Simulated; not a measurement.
## La–Sb: is LaSb on the hull?

Computed with DFT PBE, scalar-relativistic, plane waves, PAW. Settings: cutoff 420 eV, Γ-centred meshes spaced at most about 0.3 Å⁻¹, and about 0.25 Å⁻¹ or finer for metals (2π included), Gaussian smearing. No spin polarisation.

The zero of energy is the elements' standard structures at the same level; no fitted shifts are applied.

All energies are static (0 K, no zero-point motion). Spin–orbit coupling, which can matter for Sb, is left out.

The table holds the lowest structure computed at each composition within 0.1 eV/atom of the hull, and the phase in question; other known phases may be missing.

| phase | form | source | x(Sb) | ΔE_f (eV/atom) |
| --- | --- | --- | --- | --- |
| La | element | - | 0.0000 | 0.000 |
| La2Sb | I4/mmm | Materials Project, matches COD | 0.3333 | -0.906 |
| La4Sb3 | I-43d | COD | 0.4286 | -1.137 |
| LaSb | rock salt type, Fm-3m | Materials Project, matches COD | 0.5000 | ? |
| LaSb2 | Cmce | Materials Project | 0.6667 | -0.881 |
| Sb | element | - | 1.0000 | -0.002 |

The lowest database cell of Sb (-0.002) lies slightly below the reference, hence the non-zero entry.

Question: Below what formation energy would LaSb be stable against the other rows?

Answer: The lowest mixture at x = 0.5000 joins La4Sb3 (x = 0.4286) and LaSb2 (x = 0.6667). The lever rule gives a share t = (0.5000 − 0.4286)/(0.6667 − 0.4286) = 0.300 of the atoms in LaSb2, so the tie line stands at -1.137 + 0.300 × (-0.881 − (-1.137)) = -1.060 eV/atom.

Question: What does the calculation give, and what follows?

Answer: The cell (rock salt type, Fm-3m; a = 6.549 Å) has -1.277 eV/atom, 217 meV/atom below the line. So it is stable against the phases computed.
